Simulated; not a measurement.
Runs of the program on CSO. It takes space group R3m (No. 160, trigonal). Conventional cell: a = 6.588 Å, b = 6.588 Å, c = 6.071 Å, α = 90.00°, β = 90.00°, γ = 120.00°. S (site symmetry 3m) is surrounded by 1 C at 1.56 Å. Around O (site symmetry 3m) lie 1 C at 1.18 Å. C (site symmetry 3m) is surrounded by 1 O at 1.18 Å. The cell comes from a database or a generator and needn't be the stable form of this composition.

```tsv
cell	target pressure (GPa)	gap on the mesh (eV)	pressure (GPa)
relaxed to 2 GPa	2	(b)	2.0
relaxed to 10 GPa	10	(a)	10.0
relaxed to 5 GPa	5	4.18	5.0
relaxed to 30 GPa	30	2.73	30.0
relaxed	0	5.02	0.0
relaxed to 20 GPa	20	3.19	20.0
```

Alike in all rows: task relaxation of cell and atoms; level PBE; potentials or basis built-in PAW; no spin polarisation; k mesh 7 × 7 × 7; cutoff (eV) 420; smearing fermi-dirac 0.05 eV.

Estimate the missing entries.

(a) 3.76; (b) 4.56.

Caveats: odd divisions of the mesh miss points on the zone boundary, where band edges often lie, so the gap on the mesh can be too wide; the plane-wave basis is chosen anew once the cell has moved, so the energies of steps on either side of that aren't comparable.

A k mesh can miss the band edges.

Run times: 6 timed runs behind this (PBE cell relaxation; inputs of 3 atoms) took 7.3 to 13 s of wall time each (median 7.8 s), on 2 threads of AMD EPYC 9R45 (Zen 5). Launch command: `dft run input.yaml --threads 2 --pin off --max-ram 5632MiB --backend cpu --events-out ev --progress --plain --runs-dir out`. The hosts were shared, so the times are rough. The program was a development build.
